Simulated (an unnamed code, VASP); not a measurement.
**One calculation of Li2O, two programs**

INCAR

```
SYSTEM = Li2O
PREC = Accurate
ENCUT = 520
EDIFF = 1E-7
ISMEAR = 0
SIGMA = 0.02
LREAL = .FALSE.
LASPH = .TRUE.
NELM = 100
ALGO = Normal
ISIF = 2
LWAVE = .FALSE.
LCHARG = .FALSE.
GGA = PS
NBANDS = 13
```

KPOINTS

```
regular mesh
0
G
  8 8 8
  0 0 0
```

Contents of POSCAR:

```
Li2O
1.0
    0.0000000000      2.2483444400      2.2483444400
    2.2945344400     -0.0461900000      2.2945344400
    2.2483444400      2.2483444400      0.0000000000
Li O
2 1
Direct
    0.2531237887      0.2406286338      0.2531237887
    0.7447268523      0.7658194430      0.7447268523
    0.0021493589     -0.0064480767      0.0021493589
```

Input for the unnamed code:

```yaml
crystal:
  lattice:
    - [0.0, 2.24834444, 2.24834444]
    - [2.29453444, -0.04619, 2.29453444]
    - [2.24834444, 2.24834444, 0.0]
  atoms:
    - { symbol: Li, position: [0.2531237887, 0.2406286338, 0.2531237887] }
    - { symbol: Li, position: [0.7447268523, 0.765819443, 0.7447268523] }
    - { symbol: O, position: [0.0021493589, -0.0064480767, 0.0021493589] }
basis:
  ecutwfc: 420
kpoints:
  mp_grid: { grid: [8, 8, 8] }
hamiltonian:
  xc: pbesol
scf:
  occupations: { method: gaussian, width: 0.02 }
output:
  forces: true
  stress: true
  eigenvalues: true
```

Alike in both runs: task single point; functional PBEsol; k mesh 8 × 8 × 8; occupations gaussian, width 0.02 eV; no spin polarisation.

|  | VASP | unnamed code |
| --- | --- | --- |
| version | VASP 6.6.1 | unnamed code |
| potentials or method | VASP PAW PBE potentials, release 64 (Li_sv, O) | scalar-relativistic, plane waves, PAW |
| plane-wave cutoff (eV) | 520 | 420 |
| valence electrons in the cell | 12 | 12 |

```csv
,VASP,unnamed code,unnamed code less VASP
gap on the k mesh at the Fermi level (eV),4.90,4.91,+0.016
least direct gap on the mesh (eV),5.49,5.48,-0.013
rms of the force components (eV/Å),0.135,0.129,-0.0065
```

Atom by atom the forces differ by 0.006 eV/Å (rms over components).

Caveats: the PAW data sets were made with another functional, which shifts forces and pressure a little (VASP). A k mesh can miss the band edges.

Time and hardware:

|  | unnamed code | VASP |
| --- | --- | --- |
| wall time | 3.3 s | not given |
| run on | 1 thread | 1 core |
| processor | not recorded | Intel Xeon 6975P-C |
| launch command | `dft run input.yaml --threads 1 --pin off --max-ram 1331MiB --backend cpu --events-out ev --progress --plain --runs-dir out` | `mpirun -np 1 vasp_std > vasp.out` |

Each time is that of a single run on a host shared with other jobs, which can slow it. A time includes anything else that the run computed. The unnamed code was a development build.
